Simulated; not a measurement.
**PtSb (SbPt-type): zero-pressure volume and bulk modulus with LDA**

The task here is to estimate one member of a computed series from the others.

Method: DFT LDA, scalar-relativistic, plane waves, PAW.

1 further run of the same task is left out (set aside as unsound or not needed). Runs told in other sessions of the task aren't counted.

### The structure to begin with

The structure is hexagonal, space group P6_3/mmc (No. 194). Conventional cell: a = 4.108 Å, b = 4.108 Å, c = 5.531 Å, α = 90.00°, β = 90.00°, γ = 120.00°. Sb (site symmetry -6m2) is surrounded by 6 Pt at 2.75 Å. Around Pt (site symmetry -3m) lie 6 Sb at 2.75 Å and 2 Pt at 2.77 Å.

As a file:

```cif
data_structure
_symmetry_space_group_name_H-M 'P 1'
_symmetry_Int_Tables_number 1
_cell_length_a 4.1079
_cell_length_b 4.1079
_cell_length_c 5.5311
_cell_angle_alpha 90.000
_cell_angle_beta 90.000
_cell_angle_gamma 120.000
_cell_volume 80.83
loop_
_atom_site_label
_atom_site_type_symbol
_atom_site_fract_x
_atom_site_fract_y
_atom_site_fract_z
_atom_site_occupancy
Sb1 Sb 0.33333 0.66667 0.25000 1
Sb2 Sb 0.66667 0.33333 0.75000 1
Pt1 Pt 0.00000 0.00000 0.00000 1
Pt2 Pt 0.00000 0.00000 0.50000 1
```

At PBE, an earlier run found 8.48 GPa for this cell of 20.208 Å³/atom (6×6×4 mesh), no gap. The cell is compressed at this level.

The first run:

File input.yaml:

```yaml
crystal:
  lattice:
    - [4.107882388, 0.0, 0.0]
    - [-2.053941194, 3.5575305037, 0.0]
    - [0.0, 0.0, 5.5310770239]
  atoms:
    - { symbol: Sb, position: [0.3333333333, 0.6666666667, 0.25] }
    - { symbol: Sb, position: [0.6666666667, 0.3333333333, 0.75] }
    - { symbol: Pt, position: [0.0, 0.0, 0.0] }
    - { symbol: Pt, position: [0.0, 0.0, 0.5] }
basis:
  ecutwfc: 420
  ecutrho_ratio: 4
kpoints:
  mp_grid: { grid: [6, 6, 4] }
hamiltonian:
  xc: lda
scf:
  occupations: { method: gaussian, width: 0.05 }
output:
  forces: true
  stress: true
  eigenvalues: true
relax:
  f_tol: 0.02
  max_steps: 40
  cell: { stress_tol: 0.2, fix: [volume] }
```

Command:

```bash
$ dft run input.yaml --threads 4 --pin off --max-ram 8192MiB --backend cpu --events-out ev --progress --plain --runs-dir out
```

Steps of the session up to this table: At the given cell; Stepping to 20.127 Å³/atom; Stepping to 20.158 Å³/atom; Volume × 0.98 of the new zero; Volume × 1.02 of the new zero; Volume × 0.96 of the new zero; Volume × 1.04 of the new zero.

One table of the session follows, with a row left open; its other results are not shown here.

It belongs to the step «Energy and pressure against volume». 

```
volume (Å³/atom)  energy (meV/atom)  pressure (GPa)
          19.352              16.93            7.02
          19.755                  ?               ?
          20.158               0.00            0.00
          20.561               3.74           -2.87
          20.964              14.19           -5.43
```

Estimate the missing values for volume (Å³/atom) = 19.755.

Worked estimate for «energy (meV/atom)». A straight line through the neighbours (19.352, 16.93) and (20.158, 0.00) gives 16.93 + (0.00 − 16.93) × (19.755 − 19.352) / (20.158 − 19.352) = 8.47; a parabola fitted to 3 rows on both sides gives 4.40.

The run gave: energy (meV/atom): 4.05; pressure (GPa): 3.29. In «energy (meV/atom)» the line misses by +4.42 and the parabola by +0.35.

Wall times with 4 atoms in the input, where recorded: LDA fixed-volume relaxation (7 runs), 3 to 7 s each; PBE fixed-volume relaxation, 5.9 s. They ran on 4 threads of Arm Neoverse V1. This isn't a like-for-like benchmark. The hosts were shared, and the program was a development build.
